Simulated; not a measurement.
## AlMo4S8: which input changes reach the field gradients?

Cell: an entry of the Crystallography Open Database (COD), taken as it stands.

Space group F-43m (No. 216); a = 9.7185 Å.

| site | Wyckoff | site symmetry | x | y | z |
| --- | --- | --- | --- | --- | --- |
| Al | 4a | -43m | 0.0000 | 0.0000 | 0.0000 |
| Mo | 16e | .3m | 0.3972 | 0.6028 | 0.6028 |
| S6 | 16e | .3m | 0.6345 | 0.3655 | 0.3655 |
| S10 | 16e | .3m | 0.6337 | 0.3663 | 0.8663 |

One atom of each set is listed; the run and its k-mesh use a cell of 13 atoms with edges of 6.87, 6.87, 6.87 Å.

Reference run. All values are calculated (DFT, PBE, plane waves and PAW, scalar-relativistic, 420 eV cutoff, Γ-centred 6×6×6 k-points, Fermi–Dirac smearing 0.05 eV), not measured.

It gives V_zz (10²¹ V/m²) S6 -3.86 (η 0.00), Mo 0.99 (η 0.00), among others. Each of these runs changes the input as listed (caps on SCF iterations aside):

A. basis.ecutwfc: not typed → 50 eV
B. hamiltonian.xc: pbe → lda

**Question.** Which of these changes matter for the gradients?

**Answer.** 

```tsv
run	S6 V_zz (η)	Mo V_zz (η)	largest change of a gradient tensor, all atoms	note
A	-3.23 (0.00)	-4.14 (0.00)	5.14	converged; cutoff below the recommended one; odd number of electrons without spin polarisation
B	-3.94 (0.00)	1.11 (0.00)	0.16	converged; odd number of electrons without spin polarisation
```

Run A moves them most, on Mo (V_zz from 0.99 to -4.14). Run A holds a cutoff far too low, so its numbers aren't properties of the crystal.

On the reference run: The largest force is 0.3 eV/Å, so the atoms aren't at the calculated equilibrium and relaxing them would move these values. With no gap above 0.1 eV, as in a metal, the gradients can converge slowly in k. Without spin–orbit coupling (the program notes it for Mo) the gradients can shift by some per cent, and by up to a factor of two, as the program warns.

Time and hardware: 3 timed runs behind this (inputs of 13 atoms) took 6.9 to 31 s of wall time each, on one thread of Arm Neoverse V1. Launch command: `dft run input.yaml --threads 1 --pin off --max-ram 2560MiB --backend cpu --events-out ev --progress --plain --runs-dir out`. The hosts were shared, so the times are rough. The program was a development build.
